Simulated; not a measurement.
Sr₂NCl (started from an entry of an open crystallographic database), relaxed with r2SCAN in a PAW code. The symmetry is R-3m (No. 166, trigonal); conventional cell a = 3.889 Å, c = 21.102 Å, 23.03 Å³ an atom. Sr is surrounded by 3 N at 2.61 Å and 3 Cl at 3.13 Å; N is surrounded by 6 Sr at 2.61 Å; Cl is surrounded by 6 Sr at 3.13 Å.

The axes x, y and z are those of this cell:
```xyz
4
Lattice="1.9443 1.1225 7.0339 -1.9443 1.1225 7.0339 0.0000 -2.2450 7.0339" Properties=species:S:1:pos:R:3 pbc="T T T"
Sr    0.0000    0.0000    4.8576
Sr    0.0000    0.0000   16.2442
N     0.0000    0.0000   10.5509
Cl    0.0000    0.0000    0.0000
```

Unstrained: The PBE gap is direct at F: 1.911 eV. With r2SCAN the gap is 2.208 eV and direct, at F. HSE06 gives a direct gap of 2.919 eV at F. Meshes: PBE 8×8×8, r2SCAN 8×8×8, HSE06 6×6×6. Strains are changes of length per length. After each strain the atoms were relaxed again with r2SCAN in this cell and within any symmetry left, so distortions that break it or need a larger cell weren't tested; points keep the names that they have in the unstrained zone. No spin polarisation and no zero-point or thermal motion.

Question: Estimate what isotropic +5.0 % on every length does to the gap.

Answer: PBE: the gap goes from 1.911 to 1.502 eV (-0.409 eV); it turns from direct (F) to indirect (F → Γ). r2SCAN: the gap goes from 2.208 to 1.938 eV (-0.270 eV); it turns from direct (F) to indirect (F → Γ). HSE06: the gap goes from 2.919 to 2.404 eV (-0.515 eV); it turns from direct (F) to indirect (H₂ → Γ). The r2SCAN energy rises by 72.6 meV an atom.

Question: Estimate what isotropic +0.9 % on every length does to the gap.

Answer: PBE: the gap goes from 1.911 to 1.945 eV (+0.034 eV); it turns from direct (F) to indirect (F → Γ); least and direct gap lie within 0.04 eV, so its kind isn't settled. r2SCAN: the gap goes from 2.208 to 2.268 eV (+0.060 eV). HSE06: the gap goes from 2.919 to 2.914 eV (-0.005 eV); it turns from direct (F) to indirect (F → Γ). The r2SCAN energy rises by 2.7 meV an atom.

Question: Apply biaxial +3.68 % in x and y, z held. How far does the gap move, against the unstrained cell?

Answer: PBE: the gap goes from 1.911 to 1.720 eV (-0.191 eV); it turns from direct (F) to indirect (F → Γ). r2SCAN: the gap goes from 2.208 to 2.178 eV (-0.030 eV); it turns from direct (F) to indirect (F → Γ). HSE06: the gap goes from 2.919 to 2.658 eV (-0.261 eV); it turns from direct (F) to indirect (F → Γ). The r2SCAN energy rises by 24.4 meV an atom.

Question: Estimate what uniaxial +0.71 % along x, other directions held does to the gap.

Answer: PBE: the gap goes from 1.911 to 1.911 eV (0.000 eV); the edges move from F to F → F [(1/2, 1/2, 0)]; least and direct gap lie within 0.04 eV, so its kind isn't settled. r2SCAN: the gap goes from 2.208 to 2.208 eV (0.000 eV); it turns from direct (F) to indirect (F → F [(1/2, 1/2, 0)]); least and direct gap lie within 0.04 eV, so its kind isn't settled. HSE06: the gap goes from 2.919 to 2.917 eV (-0.002 eV); the edges move from F to F → F [(1/2, 1/2, 0)]; least and direct gap lie within 0.04 eV, so its kind isn't settled. The r2SCAN energy rises by 0.4 meV an atom.

The runs are scalar-relativistic, without spin-orbit coupling.

Wall time of the runs with 4 atoms in the input: PBE single point (5 runs), 2.8 to 5.6 s each; r2SCAN single point (5 runs), 7.2 to 17 s each; HSE06 single point (5 runs), 2 to 3.3 min each. They ran on 4 threads of Arm Neoverse V1. Launch command: `dft run input.yaml --threads 4 --pin off --max-ram 4608MiB --backend cpu --events-out ev --progress --plain --runs-dir out`. The times give a sense of scale, and aren't a controlled comparison. The hosts were shared with other jobs. The program was a development build.
